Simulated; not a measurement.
# Ni3N: from the listed structure to its properties, part 2 of 2

Aim: for Ni3N, relax cell and atoms.

DFT PBE, scalar-relativistic, plane waves, PAW.

**3. Full relaxation**

Contents of input.yaml:

```yaml
crystal:
  lattice:
    - [4.5797245533, 0.0, 0.0]
    - [-2.2898622767, 3.9661578055, 0.0]
    - [0.0, 0.0, 4.22891415]
  atoms:
    - { symbol: Ni, position: [0.0, 0.6722354, 0.5] }
    - { symbol: Ni, position: [0.0, 0.3277646, 0.0] }
    - { symbol: Ni, position: [0.6722354, 0.6722354, 0.0] }
    - { symbol: Ni, position: [0.6722354, 0.0, 0.5] }
    - { symbol: Ni, position: [0.3277646, 0.3277646, 0.5] }
    - { symbol: Ni, position: [0.3277646, 0.0, 0.0] }
    - { symbol: "N", position: [0.66666667, 0.33333333, 0.75] }
    - { symbol: "N", position: [0.33333333, 0.66666667, 0.25] }
basis:
  ecutwfc: 420
kpoints:
  mp_grid: { grid: [9, 9, 8] }
hamiltonian:
  xc: pbe
scf:
  occupations: { method: gaussian, width: 0.1 }
output:
  forces: true
  stress: true
  eigenvalues: true
relax:
  adjacent_minimum: "off"
  f_tol: 0.005
  max_steps: 80
  cell: { stress_tol: 0.05 }
```

On the command line:

```bash
$ dft run input.yaml --threads 2 --pin off --max-ram 5120MiB --backend cpu --events-out ev --progress --plain --runs-dir out
```

What it wrote:

```text
Warning: RAYON_NUM_THREADS=2 ignored (pool sized by the plan → 2); use --threads N
Engine: dft, x86_64-unknown-linux-gnu
Pseudopotentials: kind: paw
Pseudopotential: Ni, paw, valence charge 18, recommended cutoff 420 eV (normal), Ni.paw
Pseudopotential: N, paw, valence charge 5, recommended cutoff 420 eV (normal), N.paw
Functional definition: PBE
  parameter kappa = 0.804
  parameter beta = 0.06672455060314922
  exchange = pbe_x(kappa = kappa, mu = beta*pi^2/3)
  correlation = pbe_c(beta = beta)
Crystal: 8 atoms, lattice volume = 76.814 Å³
Basis set: ecut = 420 eV, 1521 PW (Γ), exchange–correlation on 64×64×60 points (8 copies of the dense FFT grid, shifted against one another)
Bands: 71, of which v1, the nominal top of the filled ones, is band 59 counted from 1 (58 counted from 0)
Symmetry: 12 space group operations
Space group: P6322 (ITA 182), of the structure as read, at distance tolerance 4.3e-5 Å
k-points: 60 of 648 (time reversal used)
Non-local potential: Ni, projectors of the file, l = 0: 3, l = 1: 2, l = 2: 3, l = 3: 1
Non-local potential: N, projectors of the file, l = 0: 2, l = 1: 2, l = 2: 1
PAW form: soft (Blöchl's): semilocal exchange-correlation on the pseudo side does not see the compensation charge
PAW one-centre angular grid: Ni, 590 points (default); XC on 64 Gauss nodes
PAW one-centre angular grid: N, 110 points (default); XC on 64 Gauss nodes
Initial density: superposition of atomic densities (neutral atoms: chi_scale 0, normalization atom), corrected by the library's trained network
Initial wavefunctions: pseudopotential atomic-orbital guess
Functional: x = pbe(κ = 0.804, μ = 0.2195149727645171), c = pbe(β = 0.06672455060314922)
SCF iter   1: F=—  HF=-35805.936218 eV  |F-HF|=—  |Δ(HF+E_count)|=         —  Δρ=1.39e-2  dr2=4.12e-2  ethr=1.77e-3  ⟨swp⟩=5.3  Hψ=12709  notcnv=0  defer=103
preconditioner: auto → Kerker (q_TF=auto, 2.931 Å⁻¹)  [metal: Δε(μ)=0.016 eV  Ē_g=8.429 eV  σ=0.100 eV  W_gap=0.09  n_scr=26 (ndim 8)  ℏωp=35.4 eV  f_vac=0.000  D(μ)=4.32/eV (n_scr^D=46)]
SCF iter   2: F=—  HF=-35805.924162 eV  |F-HF|=—  |Δ(HF+E_count)|=   1.21e-2  Δρ=6.18e-3  dr2=1.09e-2  ethr=3.49e-5  ⟨swp⟩=2.7  Hψ=7794  notcnv=0  defer=106
SCF iter   3: F=—  HF=-35805.921198 eV  |F-HF|=—  |Δ(HF+E_count)|=   2.96e-3  Δρ=1.21e-3  dr2=7.95e-4  ethr=9.22e-6  ⟨swp⟩=2.0  Hψ=5222  notcnv=0  defer=106
SCF iter   4: F=—  HF=-35805.921138 eV  |F-HF|=—  |Δ(HF+E_count)|=   5.97e-5  Δρ=5.90e-4  dr2=1.54e-4  ethr=6.74e-7  ⟨swp⟩=2.2  Hψ=6784  notcnv=0  defer=106
SCF iter   5: F=—  HF=-35805.921095 eV  |F-HF|=—  |Δ(HF+E_count)|=   4.30e-5  Δρ=1.44e-4  dr2=1.21e-5  ethr=1.31e-7  ⟨swp⟩=2.3  Hψ=6509  notcnv=0  defer=106
SCF iter   6: F=—  HF=-35805.921054 eV  |F-HF|=—  |Δ(HF+E_count)|=   4.19e-5  Δρ=3.46e-5  dr2=6.20e-7  ethr=1.03e-8  ⟨swp⟩=2.2  Hψ=6018  notcnv=0  defer=106
SCF iter   7: F=-35805.921053 eV  HF=-35805.921053 eV  |F-HF|=3.62e-9  |Δ(HF+E_count)|=   7.14e-8  Δρ=7.87e-6  dr2=3.78e-8  ethr=8.47e-11  ⟨swp⟩=10.0  Hψ=20600  notcnv=0
SCF 1 converged in 7 iterations: F = -35805.921053 eV  dr2 = 3.78e-8
relax step   1: F+E_penalty+E_count = -35805.92105348 eV  Δ(F+E_penalty+E_count) = +0.000e0 eV  max|allowed force component| = 3.381e-3 eV/Å  Δτ_max = 0.0000 Å  P = +7.061 GPa  Ω = 76.814 Å³  (7 SCF iters, dr2 threshold 1.00e-7 eV, accepted)
Crystal: 8 atoms, lattice volume = 77.993 Å³
Basis set: ecut = 420 eV, 1533 PW (Γ), exchange–correlation on 64×64×60 points (8 copies of the dense FFT grid, shifted against one another)
Initial density: handed on by an earlier stage of this run
Initial wavefunctions: those handed on with the density
iter 1 solved again at ethr=3.38e-6 eV; its pass at ethr=3.10e-3 eV (dr2=3.99e-3 eV) is discarded
SCF iter   1: F=—  HF=-35805.959183 eV  |F-HF|=—  |Δ(HF+E_count)|=         —  Δρ=2.39e-3  dr2=3.92e-3  ethr=3.38e-6  ⟨swp⟩=2.0  Hψ=17437  notcnv=0
preconditioner: auto → Kerker (q_TF=auto, 2.923 Å⁻¹)  [metal: Δε(μ)=0.016 eV  Ē_g=8.318 eV  σ=0.100 eV  W_gap=0.09  n_scr=26 (ndim 8)  ℏωp=35.2 eV  f_vac=0.000  D(μ)=4.52/eV (n_scr^D=46)]
SCF iter   2: F=—  HF=-35805.958534 eV  |F-HF|=—  |Δ(HF+E_count)|=   6.49e-4  Δρ=1.14e-3  dr2=1.47e-3  ethr=3.32e-6  ⟨swp⟩=1.0  Hψ=4260  notcnv=0
SCF iter   3: F=—  HF=-35805.958120 eV  |F-HF|=—  |Δ(HF+E_count)|=   4.14e-4  Δρ=3.29e-4  dr2=1.95e-4  ethr=1.25e-6  ⟨swp⟩=2.7  Hψ=6504  notcnv=0
SCF iter   4: F=—  HF=-35805.958091 eV  |F-HF|=—  |Δ(HF+E_count)|=   2.85e-5  Δρ=2.38e-4  dr2=3.96e-5  ethr=1.65e-7  ⟨swp⟩=2.0  Hψ=5880  notcnv=0
SCF iter   5: F=—  HF=-35805.958083 eV  |F-HF|=—  |Δ(HF+E_count)|=   8.81e-6  Δρ=4.17e-5  dr2=1.15e-6  ethr=3.36e-8  ⟨swp⟩=2.0  Hψ=5751  notcnv=0
SCF iter   6: F=-35805.958083 eV  HF=-35805.958083 eV  |F-HF|=2.90e-8  |Δ(HF+E_count)|=   3.58e-9  Δρ=1.71e-5  dr2=1.47e-7  ethr=6.78e-10  ⟨swp⟩=6.1  Hψ=18155  notcnv=0
SCF 2 converged in 6 iterations: F = -35805.958083 eV  dr2 = 1.47e-7
relax step   2: F+E_penalty+E_count = -35805.95808257 eV  Δ(F+E_penalty+E_count) = -3.703e-2 eV  max|allowed force component| = 1.737e-3 eV/Å  Δτ_max = 0.0052 Å  P = +3.547 GPa  Ω = 77.993 Å³  energy of the carried Pulay correction = -2.432e-3 eV  (6 SCF iters, dr2 threshold 8.00e-7 eV, accepted)
Crystal: 8 atoms, lattice volume = 79.239 Å³
Basis set: ecut = 420 eV, 1557 PW (Γ), exchange–correlation on 64×64×60 points (8 copies of the dense FFT grid, shifted against one another)
iter 1 solved again at ethr=3.58e-6 eV; its pass at ethr=3.10e-3 eV (dr2=4.22e-3 eV) is discarded
SCF iter   1: F=—  HF=-35805.971979 eV  |F-HF|=—  |Δ(HF+E_count)|=         —  Δρ=2.53e-3  dr2=4.42e-3  ethr=3.58e-6  ⟨swp⟩=2.0  Hψ=20191  notcnv=0
preconditioner: auto → Kerker (q_TF=auto, 2.916 Å⁻¹)  [metal: Δε(μ)=0.022 eV  Ē_g=8.207 eV  σ=0.100 eV  W_gap=0.12  n_scr=26 (ndim 8)  ℏωp=34.9 eV  f_vac=0.000  D(μ)=4.64/eV (n_scr^D=46)]
SCF iter   2: F=—  HF=-35805.971266 eV  |F-HF|=—  |Δ(HF+E_count)|=   7.13e-4  Δρ=1.20e-3  dr2=1.65e-3  ethr=3.58e-6  ⟨swp⟩=1.0  Hψ=4260  notcnv=0
SCF iter   3: F=—  HF=-35805.970806 eV  |F-HF|=—  |Δ(HF+E_count)|=   4.59e-4  Δρ=3.98e-4  dr2=2.47e-4  ethr=1.40e-6  ⟨swp⟩=2.7  Hψ=6544  notcnv=0
SCF iter   4: F=—  HF=-35805.970731 eV  |F-HF|=—  |Δ(HF+E_count)|=   7.48e-5  Δρ=2.50e-4  dr2=4.79e-5  ethr=2.10e-7  ⟨swp⟩=2.0  Hψ=5872  notcnv=0
SCF iter   5: F=—  HF=-35805.970721 eV  |F-HF|=—  |Δ(HF+E_count)|=   1.07e-5  Δρ=4.08e-5  dr2=1.43e-6  ethr=4.06e-8  ⟨swp⟩=2.2  Hψ=5701  notcnv=0
SCF iter   6: F=-35805.970721 eV  HF=-35805.970721 eV  |F-HF|=2.96e-8  |Δ(HF+E_count)|=   4.19e-8  Δρ=1.83e-5  dr2=1.80e-7  ethr=6.78e-10  ⟨swp⟩=6.0  Hψ=18032  notcnv=0
SCF 3 converged in 6 iterations: F = -35805.970721 eV  dr2 = 1.80e-7
relax step   3: F+E_penalty+E_count = -35805.97072077 eV  Δ(F+E_penalty+E_count) = -1.264e-2 eV  max|allowed force component| = 1.142e-2 eV/Å  Δτ_max = 0.0055 Å  P = +0.145 GPa  Ω = 79.239 Å³  energy of the carried Pulay correction = -4.959e-3 eV  (6 SCF iters, dr2 threshold 8.00e-7 eV, accepted)
[... 11 lines left out ...]
relax step   4: F+E_penalty+E_count = -35805.97072230 eV  Δ(F+E_penalty+E_count) = -1.529e-6 eV  max|allowed force component| = 7.909e-3 eV/Å  Δτ_max = 0.0008 Å  P = -0.050 GPa  Ω = 79.322 Å³  energy of the carried Pulay correction = -5.125e-3 eV  (6 SCF iters, dr2 threshold 3.09e-7 eV, accepted)
[... 10 lines left out ...]
relax step   5: F+E_penalty+E_count = -35805.97077608 eV  Δ(F+E_penalty+E_count) = -5.378e-5 eV  max|allowed force component| = 1.169e-3 eV/Å  Δτ_max = 0.0008 Å  P = +0.006 GPa  Ω = 79.318 Å³  energy of the carried Pulay correction = -5.116e-3 eV  (6 SCF iters, dr2 threshold 2.41e-8 eV, accepted)
[... 10 lines left out ...]
relax step   6: F+E_penalty+E_count = -35805.97654335 eV  Δ(F+E_penalty+E_count) = -5.767e-3 eV  max|allowed force component| = 8.537e-4 eV/Å  Δτ_max = 0.0000 Å  P = +0.088 GPa  Ω = 79.318 Å³  stress off target by 1.22e-1 GPa  SCF on the basis re-selected at this cell (its energy is not comparable with the rows above)  (6 SCF iters)
[... 13 lines left out ...]
relax step   7: F+E_penalty+E_count = -35805.97649044 eV  Δ(F+E_penalty+E_count) = +5.291e-5 eV  max|allowed force component| = 4.775e-5 eV/Å  Δτ_max = 0.0001 Å  P = +0.002 GPa  Ω = 79.351 Å³  energy of the carried Pulay correction = -6.523e-5 eV  (6 SCF iters, dr2 threshold 3.73e-8 eV, accepted)
iter 1 solved again at ethr=7.07e-8 eV; its pass at ethr=3.10e-3 eV (dr2=8.34e-5 eV) is discarded
SCF iter   1: F=—  HF=-35805.976587 eV  |F-HF|=—  |Δ(HF+E_count)|=         —  Δρ=3.09e-6  dr2=1.39e-9  ethr=7.07e-8  ⟨swp⟩=3.2  Hψ=25594  notcnv=0
eigensolver tolerance schedule: the retry pair's looser diagonalisation over-reported the residual by 60137.79 of it (diagonalisation noise at an unbounded share of the residual, at the tolerance the schedule requests for it); recorded, not acted on — ethr = c·dr2/N_el stays at c = 1.0e-1
SCF iter   2: F=—  HF=-35805.976578 eV  |F-HF|=—  |Δ(HF+E_count)|=   9.07e-6  Δρ=2.04e-6  dr2=6.37e-10  ethr=1.18e-12  ⟨swp⟩=3.9  Hψ=12905  notcnv=0
SCF iter   3: F=—  HF=-35805.976578 eV  |F-HF|=—  |Δ(HF+E_count)|=  4.80e-10  Δρ=8.66e-7  dr2=2.27e-10  ethr=1.00e-12  ⟨swp⟩=2.0  Hψ=6361  notcnv=0
iter 4 did not close the SCF: its close was put off for the readings that it lacked (scf_convergence_deferred on its scf_iter line)
SCF iter   4: F=-35805.976578 eV  HF=-35805.976578 eV  |F-HF|=4.37e-11  |Δ(HF+E_count)|=  8.00e-11  Δρ=3.15e-7  dr2=4.87e-11  ethr=1.00e-12  ⟨swp⟩=1.0  Hψ=4260  notcnv=0
iter 5 did not close the SCF: its close was put off for the readings that it lacked (scf_convergence_deferred on its scf_iter line)
SCF iter   5: F=-35805.976578 eV  HF=-35805.976578 eV  |F-HF|=7.28e-12  |Δ(HF+E_count)|=    0.00e0  Δρ=1.39e-7  dr2=1.04e-11  ethr=1.00e-12  ⟨swp⟩=1.0  Hψ=4260  notcnv=0
iter 6 did not close the SCF: its close was put off for the readings that it lacked (scf_convergence_deferred on its scf_iter line)
SCF iter   6: F=-35805.976578 eV  HF=-35805.976578 eV  |F-HF|=7.28e-12  |Δ(HF+E_count)|=    0.00e0  Δρ=2.12e-8  dr2=4.62e-13  ethr=1.00e-12  ⟨swp⟩=1.0  Hψ=4260  notcnv=0
iter 7 did not close the SCF: its close was put off for the readings that it lacked (scf_convergence_deferred on its scf_iter line)
SCF iter   7: F=-35805.976578 eV  HF=-35805.976578 eV  |F-HF|=2.91e-11  |Δ(HF+E_count)|=  7.28e-12  Δρ=5.24e-9  dr2=4.33e-14  ethr=1.00e-12  ⟨swp⟩=1.0  Hψ=4260  notcnv=0
SCF iter   8: F=-35805.976578 eV  HF=-35805.976578 eV  |F-HF|=7.28e-12  |Δ(HF+E_count)|=  7.28e-12  Δρ=3.29e-9  dr2=3.85e-15  ethr=1.00e-12  ⟨swp⟩=2.0  Hψ=9186  notcnv=0
SCF 8 converged in 8 iterations: F = -35805.976578 eV  dr2 = 3.85e-15
relax step   8: F+E_penalty+E_count = -35805.97657795 eV  Δ(F+E_penalty+E_count) = -8.751e-5 eV  max|allowed force component| = 4.758e-5 eV/Å  Δτ_max = 0.0000 Å  P = +0.002 GPa  Ω = 79.351 Å³  stress off target by 3.54e-3 GPa  SCF on the basis re-selected at this cell (its energy is not comparable with the rows above)  (8 SCF iters)
basis re-selected at this cell: Δ(F+E_penalty+E_count) = -8.751e-5 eV, ΔP = +0.000 GPa vs the last step (what re-selecting the basis moved, of the pressure what is left beyond the Pulay correction that the steps carried, after the strain that the cell walked since its last selection, with what the two solves' SCF thresholds leave and, on support functions, any second-order correction that the steps lacked; it is no measure of the basis error at this ecutwfc). This SCF's stress stands 3.54e-3 GPa from its target on what of the cell is left free (relax.cell.stress_tol is 5.00e-2 GPa) and its largest allowed force component is 4.76e-5 eV/Å (relax.f_tol is 5.00e-3 eV/Å): within both
SCF converged after 8 iterations
Free energy (F): -35805.976578 eV
Harris-Foulkes:  -35805.976578 eV  (|F-HF|=7.28e-12)
Internal energy: -35805.953268 eV  (E = F + TS)
E sigma→0 (E₀):  -35805.964923 eV
Entropy (-TS):   -0.023310 eV (-2.914 meV/atom)
Fermi energy:    16.989755 eV
--- Per-component energies (eV) ---
  E_band       = -1785.377196
  E_kinetic    = 1956.028465
  E_local      = -22059.661964  (includes V_loc(G=0)·N_el)
  E_nonlocal   = 3927.234549
  E_hartree    = 9206.962443
  E_xc         = -626.236291
  E_vxc        = -805.505218  (∫ρ·V_xc dr)
  E_paw        = -10048.177895  (= ΣΔE_a)
  E_vpaw       = -3217.400776  (= ΣTr[D̂ρ^β])
  E_aug_tail   = 0.002855  (compensation charges beyond the density's cutoff)
  E_ewald      = -18162.105429
  E_smearing   = -0.023310  (= −TS)
  E_closure    = 0.000000  (closes the sum)
  Σ components = -35805.976578   (vs F -35805.976578, Δ=0.00e0)
--- Forces (eV/Å), atoms counted from 1 ---
  atom   1  Ni     0.00002379    -0.00004120    -0.00000000
  atom   2  Ni    -0.00002379     0.00004120    -0.00000000
  atom   3  Ni    -0.00002379    -0.00004120     0.00000000
  atom   4  Ni    -0.00004758    -0.00000000    -0.00000000
  atom   5  Ni     0.00002379     0.00004120    -0.00000000
  atom   6  Ni     0.00004758     0.00000000     0.00000000
  atom   7  N      0.00000000    -0.00000000    -0.00000000
  atom   8  N     -0.00000000     0.00000000     0.00000000
  max |Σ_I F_I| component: 1.43e-16 eV/Å
--- Stress (GPa, compression-positive) ---
        0.000692       0.000000       0.000000
        0.000000       0.000692       0.000000
        0.000000       0.000000       0.003539
  P = ⅓ Tr σ = 0.0016 GPa (0.016 kbar)
--- Band table (eV; the first three rows and the last of 60) ---
  k-point 0: bands = ["-86.3285", "-86.3133", "-86.3109", "-86.3109", "-86.3104", "-86.3104", "-47.2339", "-47.1743", "-47.1743", "-47.1686", "-47.1686", "-47.1601", "-46.6222", "-46.5873", "-46.5777", "-46.5777", "-46.5687", "-46.5687", "-46.4745", "-46.4189", "-46.4189", "-46.4122", "-46.4122", "-46.3919", "-0.5743", "0.6404", "9.1782", "9.9526", "9.9526", "10.0284", "10.0284", "10.8244", "11.1476", "13.6552", "13.6552", "13.8341", "13.9433", "14.0511", "14.0511", "14.4124", "14.7900", "14.8637", "14.9109", "14.9109", "14.9853", "14.9853", "15.2423", "15.2423", "15.4714", "15.4714", "15.9441", "15.9947", "15.9947", "16.2626", "16.2626", "16.3164", "16.8577", "16.8577", "17.4004", "17.7439", "17.7580", "17.7580", "18.1315", "18.4003", "22.3197", "22.3197", "22.6138", "23.8576", "24.6900", "24.6900", "27.2868"]
  k-point 1: bands = ["-86.3279", "-86.3138", "-86.3109", "-86.3108", "-86.3105", "-86.3104", "-47.2310", "-47.1842", "-47.1791", "-47.1640", "-47.1629", "-47.1587", "-46.6209", "-46.5887", "-46.5795", "-46.5759", "-46.5717", "-46.5670", "-46.4715", "-46.4256", "-46.4188", "-46.4110", "-46.4052", "-46.3951", "-0.5263", "0.5976", "9.1733", "9.7397", "9.8073", "10.1836", "10.2585", "10.4515", "11.5508", "13.6265", "13.7831", "13.8534", "13.9843", "14.0527", "14.0929", "14.4012", "14.7080", "14.7118", "14.8334", "14.8766", "14.9197", "15.0614", "15.3276", "15.3671", "15.4247", "15.5777", "15.9073", "15.9248", "16.0504", "16.2049", "16.2371", "16.2582", "16.7428", "16.9761", "17.4288", "17.4640", "17.5068", "18.0595", "18.1114", "18.8051", "21.7672", "22.6122", "22.8110", "23.7024", "23.8830", "24.8144", "27.2239"]
  k-point 2: bands = ["-86.3262", "-86.3155", "-86.3110", "-86.3107", "-86.3107", "-86.3103", "-47.2229", "-47.1923", "-47.1885", "-47.1707", "-47.1550", "-47.1508", "-46.6171", "-46.5925", "-46.5809", "-46.5754", "-46.5739", "-46.5668", "-46.4627", "-46.4300", "-46.4245", "-46.4043", "-46.4035", "-46.3993", "-0.3897", "0.4736", "9.1775", "9.5746", "9.6258", "10.0087", "10.3952", "10.4584", "12.0939", "13.7054", "13.8653", "13.9774", "14.0928", "14.1018", "14.1453", "14.3649", "14.5238", "14.5729", "14.7477", "14.7483", "14.7896", "15.0502", "15.4171", "15.5184", "15.5239", "15.7584", "15.7801", "15.8729", "15.9669", "16.0752", "16.1848", "16.1994", "16.6209", "17.0713", "17.1754", "17.2853", "17.6650", "18.1496", "18.3033", "19.2068", "21.1548", "22.6909", "22.8489", "23.3425", "23.6913", "24.2143", "26.9052"]
  k-point 59: bands = ["-86.3143", "-86.3143", "-86.3142", "-86.3142", "-86.3137", "-86.3137", "-47.2137", "-47.2137", "-47.1643", "-47.1643", "-47.1617", "-47.1617", "-46.6075", "-46.6075", "-46.5751", "-46.5751", "-46.5707", "-46.5707", "-46.4460", "-46.4460", "-46.4122", "-46.4122", "-46.4044", "-46.4044", "0.1353", "0.1353", "9.1750", "9.1750", "9.6164", "9.6164", "10.4494", "10.4494", "13.4190", "13.4190", "13.5489", "13.5489", "14.0024", "14.0024", "14.0258", "14.0258", "14.2699", "14.2699", "15.0851", "15.0851", "15.3541", "15.3541", "15.3946", "15.3946", "15.7337", "15.7337", "15.7619", "15.7619", "15.8874", "15.8874", "16.2224", "16.2224", "16.3827", "16.3827", "16.5324", "16.5324", "18.1456", "18.1456", "19.6150", "19.6150", "21.0341", "21.0341", "22.5021", "22.5021", "27.0986", "27.0986", "27.3331"]
--- Relaxed structure (6 steps of the walk, 6 accepted, 2 SCFs on fresh bases) ---
  F+E_penalty+E_count = -35805.97657795 eV   max|allowed force component| = 4.758e-5 eV/Å   (the final SCF, on the basis selected at the relaxed cell)
  cell:  # Å, volume = 79.3505 Å³
    - [4.615703707185478, 2.9094349697742156e-11, -1.2103674398373078e-34]
    - [-2.3078518536179353, 3.997316666750087, 2.102625078242519e-34]
    - [-1.1176523682806812e-34, 1.5966462404009726e-34, 4.300740417780318]
  atoms:
    - { symbol: Ni, position: [-1.1102230246251565e-16, 0.6695536738028709, 0.5] }
    - { symbol: Ni, position: [-2.7755575615628914e-17, 0.33044632619712905, 0.0] }
    - { symbol: Ni, position: [0.6695536738028708, 0.6695536738028709, -2.6727647100921956e-51] }
    - { symbol: Ni, position: [0.6695536738028709, -1.9292106840478738e-19, 0.5] }
    - { symbol: Ni, position: [0.33044632619712905, 0.33044632619712905, 0.5] }
    - { symbol: Ni, position: [0.33044632619712905, 2.244210944662358e-19, -2.6727647100921956e-51] }
    - { symbol: N, position: [0.6666666666666666, 0.33333333333333337, 0.7499999999999999] }
    - { symbol: N, position: [0.33333333333333326, 0.6666666666666666, 0.25] }
```

It took 3 min on 2 threads of Intel Xeon Platinum 8175M at 2.50GHz (Skylake/Cascade Lake), shared host; peak memory 0.64 GiB.

Relaxation path:

| step | energy from step 1 (eV/cell) | largest force component (eV/Å) | pressure (GPa) | volume (Å³) |
| --- | --- | --- | --- | --- |
| 1 | 0.0000 | 0.0034 | 7.06 | 76.81 |
| 2 | -0.0370 | 0.0017 | 3.55 | 77.99 |
| 3 | -0.0497 | 0.0114 | 0.15 | 79.24 |
| 4 | -0.0497 | 0.0079 | -0.05 | 79.32 |
| 5 | -0.0497 | 0.0012 | 0.01 | 79.32 |
| 6 | -0.0555 | 0.0009 | 0.09 | 79.32 |
| 7 | -0.0554 | 0.0000 | 0.00 | 79.35 |
| 8 | -0.0555 | 0.0000 | 0.00 | 79.35 |

Step 1 is the start. Steps 6, 8 each repeat the geometry before them on a plane-wave basis chosen anew, so the energy can jump there without any move.

|  | before | after | change |
| --- | --- | --- | --- |
| a (Å) | 4.580 | 4.616 | +0.8 % |
| b (Å) | 4.580 | 4.616 | +0.8 % |
| c (Å) | 4.229 | 4.301 | +1.7 % |
| volume (Å³/atom) | 9.60 | 9.92 | +3.3 % |
| shortest distance (Å) | 1.868 | 1.883 | +0.8 % |
| space group (0.01 Å) | P6_322 | P6_322 | same |

Forces and stress were held to the start's 12 operations: a distortion of lower symmetry was not tested.

**4. What came out**

This closing draws on all 2 parts. Changes of volume or cell count from the first structure of part 1.

| quantity | value |
| --- | --- |
| relaxed cell | a = 4.616 Å, b = 4.616 Å, c = 4.301 Å, α = 90.00°, β = 90.00°, γ = 120.00° |
| space group (0.01 Å) | P6_322 (No. 182) |
| volume | 9.92 Å³/atom |
| formation energy (elements from runs with the same settings, not shown) | +0.05 eV/atom |

**Reading.** The relaxed volume is 3.3 % larger than at the start. A measured lattice constant c of Ni3N is 4.31 Å (a printed reference work, textbook); the calculated 4.301 Å misses it by -0.2 %. That is the cell relaxed with PBE, without thermal expansion or zero-point motion. Spin polarisation is off in the runs that give these values; a magnetic solution could lie lower.
